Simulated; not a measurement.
# Pt: Pt vacancy, part 2 of 2

A defect calculation: Pt vacancy in Pt, supercell of 27 sites.

DFT r2SCAN, scalar-relativistic, plane waves, PAW. The steps go on from the part before.

### Step 7. The output, continued: Pt vacancy (site a), charge +0, atoms relaxed at the host's cell

The log, continued, cut to the lines that bear on the results:

```text
SCF iter   2: F=-325956.117475 eV  HF=-325956.117475 eV  |F-HF|=2.42e-8  |Δ(HF+E_count)|=   4.54e-9  Δρ=1.44e-6  dr2=3.93e-8  dr2_τ=1.02e-9  ethr=1.46e-11  ⟨swp⟩=7.0  Hψ=11111  notcnv=0
[...]
SCF converged after 2 iterations
Free energy (F): -325956.117475 eV
[...]
E sigma→0 (E₀):  -325956.014840 eV
Entropy (-TS):   -0.205270 eV (-7.895 meV/atom)
Fermi energy:    21.629026 eV
[...]
--- Forces (eV/Å), atoms counted from 1 ---
  atom   1  Pt     0.00076009    -0.00076009    -0.00000000
  atom   2  Pt     0.00076009    -0.00000000    -0.00076009
  atom   3  Pt    -0.00000000    -0.00076009    -0.00076009
  atom   4  Pt    -0.00076009     0.00076009     0.00000000
  atom   5  Pt    -0.00159930    -0.00159930    -0.00159930
  atom   6  Pt     0.00159930     0.00159930    -0.00159930
  atom   7  Pt    -0.00076009     0.00000000     0.00076009
  atom   8  Pt     0.00159930    -0.00159930     0.00159930
[...]
--- Band table (eV; the first three rows and the last of 8) ---
[...]
```

### Step 8. More of the same log: Pt vacancy (site a), charge +0, atoms relaxed at the host's cell

The log, continued, cut to the lines that bear on the results:

```text
[...]
--- Relaxed structure (4 steps of the walk, 4 accepted, 0 SCFs on fresh bases) ---
  F+E_penalty+E_count = -325956.11747482 eV   max|allowed force component| = 1.595e-3 eV/Å
  atoms:
    - { symbol: Pt, position: [0.3256378042105954, 1.2470526526285736e-19, 1.2470526526285736e-19] }
    - { symbol: Pt, position: [0.0, 0.3256378042105954, 0.0] }
    - { symbol: Pt, position: [0.0, 0.0, 0.3256378042105954] }
    - { symbol: Pt, position: [0.6743621957894047, 1.247052652628568e-19, 1.247052652628568e-19] }
    - { symbol: Pt, position: [0.33329671217529977, 0.3332967121752998, 0.00010986347410063546] }
    - { symbol: Pt, position: [0.33329671217529977, 0.00010986347410063546, 0.3332967121752998] }
    - { symbol: Pt, position: [0.0, 0.6743621957894047, 0.0] }
    - { symbol: Pt, position: [0.00010986347410063546, 0.3332967121752998, 0.3332967121752998] }
[...]
    - { symbol: Pt, position: [-1.1102230246251565e-16, 0.32563780421059546, 0.6743621957894048] }
    - { symbol: Pt, position: [0.6667032878247003, 0.6667032878247003, -0.00010986347410069097] }
    - { symbol: Pt, position: [0.6677886241020483, 0.33221137589795197, 0.33221137589795197] }
    - { symbol: Pt, position: [0.6667032878247003, -0.00010986347410069097, 0.6667032878247003] }
    - { symbol: Pt, position: [0.332211375897952, 0.6677886241020483, 0.33221137589795197] }
    - { symbol: Pt, position: [0.332211375897952, 0.33221137589795197, 0.6677886241020483] }
    - { symbol: Pt, position: [-0.00010986347410069097, 0.6667032878247003, 0.6667032878247003] }
    - { symbol: Pt, position: [0.6677886241020482, 0.6677886241020482, 0.332211375897952] }
    - { symbol: Pt, position: [0.6677886241020482, 0.332211375897952, 0.6677886241020482] }
    - { symbol: Pt, position: [0.332211375897952, 0.6677886241020482, 0.6677886241020482] }
    - { symbol: Pt, position: [0.6667032878247003, 0.6667032878247003, 0.6667032878247003] }
```

Wall time 36 s (8 threads of Intel Xeon 6975P-C (Granite Rapids), shared host); peak memory 5.3 GiB.

Step by step:

```
step  energy from step 1 (eV/cell)  largest force component (eV/Å)
   1                        0.0000                          0.6223
   2                       -0.1036                          0.4866
   3                       -0.3453                          0.0372
   4                       -0.3456                          0.0016
```

Step 1 is the start.

The largest move, 0.06 Å, is shared by several atoms, Pt2 among them.

For the maps the cell is shifted so that the defect's site lies at its middle.

Density in a lattice plane of the grid's cell (edges 8.36 and 8.36 Å, at 0.500 of the third edge), which holds Pt.

Ten even steps from ' ' (0.02 e/Å³) to '@' (11.81 e/Å³):
```
      ..              ..            ....        
    --++==..      ..--++==..      ..--++==::    
    --##@@**::      ==%%@@++..      --%%@@**::  
    ..++%%%%==..    ..++@@%%==      ..++%%%%==  
      ..--++--..      ..==++--..      ..--==::..
            ..            ..                    
                                                
    ..::..                        ..::::..      
    --**##==..                    ..==##**::    
    ::##@@%%==                      ==%%@@##::  
      ::**##==..                    ..==##**--  
        ..::::..                        ..::..  
                                                
                      ..            ..          
  ..::==--..      ..--++==..      ..--++--..    
    ==%%%%++..      ==%%@@++..    ..==%%%%++..  
    ::**@@%%--      ..++@@%%==      ::**@@##--  
      ::==++--..      ..==++--..      ..==++--  
          ....            ..              ..    
                                                
```
Columns run along the first of these edges and rows up along the second, over one cell in 24 and 20 even steps from the bottom left corner. Atoms in the plane (fractional): Pt at (0.83, 0.50), Pt at (0.50, 0.83), Pt at (0.17, 0.50), Pt at (0.83, 0.83), Pt at (0.50, 0.17), Pt at (0.17, 0.83), Pt at (0.83, 0.17), Pt at (0.17, 0.17).

ELF in the same plane.

Ten even steps from '0' (0.01) to '9' (0.68):
```
346543333456532334564332
358986433589963335899643
347999744589996334899974
335999954469998433699985
333589964346998533358885
333345654323565433334444
333444333211333443333333
346764332100012335775333
358998632100001246999743
248999963100000136999984
334799964210000123689985
333357753321000123346764
333333334433311233344433
344443333456532345654333
358885333589964346998533
358999633489996445999953
347999843369998544799974
334699853336998533468985
323346543323565433334564
233333333333233333333333
```
Columns run along the first of these edges and rows up along the second, over one cell in 24 and 20 even steps from the bottom left corner. Atoms in the plane (fractional): Pt at (0.83, 0.50), Pt at (0.50, 0.83), Pt at (0.17, 0.50), Pt at (0.83, 0.83), Pt at (0.50, 0.17), Pt at (0.17, 0.83), Pt at (0.83, 0.17), Pt at (0.17, 0.17).

Both are smooth fields of the valence electrons: close to the nuclei they are not physical.

### Step 9. Formation energy and levels

| charge | E(defect cell) - E(host) (eV) | formation energy (eV) | moment over the host's (μB) | largest move (Å) | neighbours |
| --- | --- | --- | --- | --- | --- |
| 0 | 12537.335 | 0.54 | 0.00 | 0.06 | 12 Pt at 2.72 Å |

Atoms are taken from and returned to the elements' standard states: Pt -12536.791 eV an atom at this level.

### Step 10. Summary of results

The summary covers parts 1 to 2. Changes of volume or cell count from the first structure of part 1.

| quantity | value |
| --- | --- |
| relaxed cell (conventional) | a = 3.940 Å, b = 3.940 Å, c = 3.940 Å, α = 90.00°, β = 90.00°, γ = 90.00° |
| space group (0.01 Å) | Fm-3m (No. 225) |
| volume | 15.29 Å³/atom |
| host gap | none (metal) |
| formation energy, neutral | 0.54 eV |
| nearest atoms after relaxation, one image of each, neutral | 12 Pt at 2.72 Å |

What this shows: The volume hardly moved (-0.2 %). Against the measured lattice constant a of Pt, 3.9239 Å (300 K; a printed reference work, textbook), the calculated 3.940 Å is off by +0.4 %. That is the cell relaxed with r2SCAN, without thermal expansion or zero-point motion. Forming the neutral defect takes 0.54 eV with the elements as reservoirs. Spin polarisation was off in the neutral run, so a moment could not show there. A cell of 27 sites leaves finite-size errors of tenths of an eV, or more where the defect fills or empties host bands. A distortion of lower symmetry was not tried. The runs treat Pt without spin-orbit coupling.
